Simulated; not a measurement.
ClF3: reading a single point

```yaml
crystal:
  lattice:
    - [8.90708, 0.00000, 0.00000]
    - [0.00000, 6.15013, 0.00000]
    - [0.00000, 0.00000, 4.56463]
  atoms:
    - { symbol: Cl, position: [0.15820, 0.25000, 0.37900] }
    - { symbol: Cl, position: [0.34180, 0.75000, 0.87900] }
    - { symbol: Cl, position: [0.65820, 0.25000, 0.12100] }
    - { symbol: Cl, position: [0.84180, 0.75000, 0.62100] }
    - { symbol: F, position: [0.04220, 0.25000, 0.10100] }
    - { symbol: F, position: [0.45780, 0.75000, 0.60100] }
    - { symbol: F, position: [0.54220, 0.25000, 0.39900] }
    - { symbol: F, position: [0.95780, 0.75000, 0.89900] }
    - { symbol: F, position: [0.15170, 0.53150, 0.36340] }
    - { symbol: F, position: [0.34830, 0.46850, 0.86340] }
    - { symbol: F, position: [0.65170, 0.96850, 0.13660] }
    - { symbol: F, position: [0.84830, 0.03150, 0.63660] }
    - { symbol: F, position: [0.84830, 0.46850, 0.63660] }
    - { symbol: F, position: [0.65170, 0.53150, 0.13660] }
    - { symbol: F, position: [0.34830, 0.03150, 0.86340] }
    - { symbol: F, position: [0.15170, 0.96850, 0.36340] }
```

Level: PBE, no spin polarisation; 420 eV; 3×4×6 Γ-centred mesh; fermi-dirac occupations (width 0.1 eV); the program, fixed geometry.

Electronic structure: The gap on the k mesh is 2.63 eV; the mesh may miss the band edges, so the true gap of this level can be smaller.
Band edges: Within 0.7 eV of the edges, the states project mainly on F p (54 %) and Cl p (46 %) below the gap and on Cl p (51 %) and F p (39 %) above it.
Formation energy: -0.62 eV an atom against the elements' usual phases (free molecules for gases, crystals otherwise, with no correction for O₂ or N₂), so it is bound against them; other compounds may still compete. Relaxing would lower it.
Forces: The largest is on F15 (and as large on other atoms): 0.18 eV/Å, components (-0.04, 0.17, 0.06). It makes 155° with the line to a nearest neighbour, Cl2 at 1.73 Å, pointing away from it.
Charges: Bader charges in e: Cl +1.28, F -0.46 to -0.36. In the mean Cl gives up most and F takes most.
Stress: The pressure is 1.9 GPa (compression positive), so with the atoms held at these fractions the cell would first expand. The principal stresses 1.3, 1.4, 2.9 GPa differ, so its shape would change too.

Origin: a database entry at a rescaled volume. Caveats: an odd or shifted mesh can miss the band edges, so this level's true gap may be smaller.

Cost: the run behind this (16 atoms in its input) took 1.8 min on one thread (processor not recorded). The program was a development build.
